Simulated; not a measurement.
The system is ZrPRu.

```
Ru Zr P
1.0
     6.45438    0.00000    0.00000
    -3.22719    5.58966    0.00000
     0.00000    0.00000    3.80105
Ru Zr P
3 3 3
Direct
  0.00000 0.24439 0.50000
  0.24439 0.00000 0.50000
  0.75561 0.75561 0.50000
  0.00000 0.58407 0.00000
  0.58407 0.00000 0.00000
  0.41593 0.41593 0.00000
  0.00000 0.00000 0.00000
  0.33333 0.66667 0.50000
  0.66667 0.33333 0.50000
```

The cell is a database's computed one.

```yaml
Program: an electronic-structure code
Task: relaxation of cell and atoms
Functional: PBEsol
Potentials_or_basis: built-in PAW
Cutoff: "420 eV (not typed: the program's choice for these potentials)"
k_mesh: 5 × 5 × 7
Occupations: fermi-dirac, width 0.05 eV
Spin: no spin polarisation
Hubbard_terms: Ru d U = 6 eV, Zr d U = 6 eV
```

At the start: volume 15.24 Å³/atom.

Question: Where does the relaxation end?

Answer: It ends after 6 steps and the volume is 15.38 Å³/atom (+0.9 %); space group P-62m (No. 189, to 0.05 Å).

Step by step:
```csv
step,energy change (eV),largest force (eV/Å),volume (Å³)
1,0.0000,0.8153,137.13
2,-0.0607,0.2581,139.00
3,-0.0760,0.0234,138.37
4,-0.0761,0.0060,138.41
5,-0.0761,0.0022,138.39
6,-0.0764,0.0022,138.39
```

Final structure:
```
Ru Zr P
1.0
     6.43443    0.00000    0.00000
    -3.21721    5.57238    0.00000
     0.00000    0.00000    3.85981
Ru Zr P
3 3 3
Cartesian
  -0.8064 1.3967 1.9299
  1.6127 0.0000 1.9299
  2.4109 4.1757 1.9299
  -1.8676 3.2348 0.0000
  3.7353 0.0000 0.0000
  1.3496 2.3375 0.0000
  0.0000 0.0000 0.0000
  0.0000 3.7149 1.9299
  3.2172 1.8575 1.9299
```

Caveat: the plane-wave basis is chosen anew once the cell has moved, so the energies of steps on either side of that aren't comparable; U without spin polarisation on a metal has little footing; the PAW data sets come from PBE, with cores solved anew for the run's functional, which leaves a small shift of forces and pressure; the U is typed as a test and isn't derived for this compound.

Time and hardware: the PBEsol+U cell relaxation behind this (9 atoms in its input) needed 29 s (wall time) on 4 threads of Arm Neoverse V2, with a peak memory of 0.66 GiB. The command was `dft run input.yaml --threads 4 --pin off --max-ram 11264MiB --backend cpu --events-out ev --progress --plain --runs-dir out`. The host was shared, so the time is rough. The program was a development build.
